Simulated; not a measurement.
Here is a calculation.

input.yaml

```yaml
crystal:
  lattice:
    - [-3.2652766479, 3.2652766479, 2.0010586799]
    - [3.2652766479, -3.2652766479, 2.0010586799]
    - [3.2652766479, 3.2652766479, -2.0010586799]
  atoms:
    - { symbol: Au, position: [0.601544965, 0.204611735, 0.8061567] }
    - { symbol: Au, position: [0.795388265, 0.601544965, 0.39693323] }
    - { symbol: Au, position: [0.204611735, 0.398455035, 0.60306677] }
    - { symbol: Au, position: [0.398455035, 0.795388265, 0.1938433] }
    - { symbol: Mn, position: [0.0, 0.0, 0.0], spin: 4.0 }
hamiltonian:
  xc: revpbe
  pseudopotentials: { kind: paw }
  dispersion: d4
magnetization:
  spin_polarized: true
kpoints:
  mp_grid: { grid: [8, 8, 8] }
scf:
  occupations: { method: fermi_dirac, width: 0.05 }
output:
  forces: true
  stress: true
relax:
  f_tol: 0.01
  max_steps: 40
  cell: { stress_tol: 0.05 }
```

Potentials or basis: built-in PAW.

The run is started by

```bash
$ dft run input.yaml --threads 2 --pin off --max-ram 5632MiB --backend cpu --events-out ev --progress --plain --runs-dir out
```

(1) What does it give for the site moments?

(2) Estimate the relaxed cell.

(3) Estimate the absolute moment.

(4) Estimate the relaxed volume.

## Answers

(1) Au +0.03; Mn +4.00 μB.

(2) a = 4.991 Å, b = 4.991 Å, c = 4.991 Å, α = 99.09°, β = 99.09°, γ = 133.16°.

(3) 4.51 μB per cell.

(4) 16.64 Å³/atom.

Caveat: the PAW data sets come from PBE, with cores solved anew for the run's functional, which leaves a small shift of forces and pressure.

Cost: the revPBE+D4 cell relaxation behind this (5 atoms in its input) took 1.7 min on 2 threads of AMD EPYC 7R13 (Zen 3), with a peak memory of 0.85 GiB. The host was shared, so the time is rough. The program was a development build.
